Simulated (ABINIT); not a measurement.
Crystal: CaF2 (Fluorite).

```
CELL_PARAMETERS angstrom
0.00000 2.73100 2.73100
2.73100 0.00000 2.73100
2.73100 2.73100 0.00000
ATOMIC_POSITIONS crystal
Ca 0.00000 0.00000 0.00000
F 0.75000 0.75000 0.75000
F 0.25000 0.25000 0.25000
```

Program: ABINIT 10.8.3 (patched build). Alike in all runs: no spin polarisation; cell as given; smearing fermi-dirac 0.05 eV.

Order these runs on this cell by their band gap on the k mesh, lowest first.
A. level PBE; potentials or basis PseudoDojo NC SR PBE v0.4.1 standard; k mesh 8 × 8 × 8; cutoff (eV) 1143
B. level LDA; potentials or basis JTH PAW LDA v2.0; k mesh 5 × 5 × 5; cutoff (eV) 626; fine-grid cutoff 1224.51 eV
C. level HCTH407; potentials or basis JTH PAW PBE v2.0; k mesh 8 × 8 × 8; cutoff (eV) 626; fine-grid cutoff 1224.51 eV
D. level r2SCAN; potentials or basis JTH PAW PBE v2.0; k mesh 10 × 10 × 10; cutoff (eV) 762; fine-grid cutoff 1360.57 eV
E. level RPBE; potentials or basis JTH PAW PBE v2.0; k mesh 8 × 8 × 8; cutoff (eV) 626; fine-grid cutoff 1224.51 eV

B (6.97 eV), A (7.33 eV), E (7.63 eV), D (7.95 eV), C (8.11 eV).

Caveats: an odd mesh through Γ misses points on the zone boundary, where band edges often lie (some runs).

A k mesh can miss the band edges, odd and even meshes differently.

Wall times with 3 atoms in the input: LDA single point, 6.5 s; RPBE band structure, 59 s; HCTH407 band structure, 70 s; r2SCAN single point, 2 min; PBE band structure, 3.6 min. They ran on one thread of Arm Neoverse V1 or Arm Neoverse V2. Launch command: `abinit run.abi > log 2>&1`. This isn't a like-for-like benchmark. The hosts were shared with other jobs, which can slow a run.
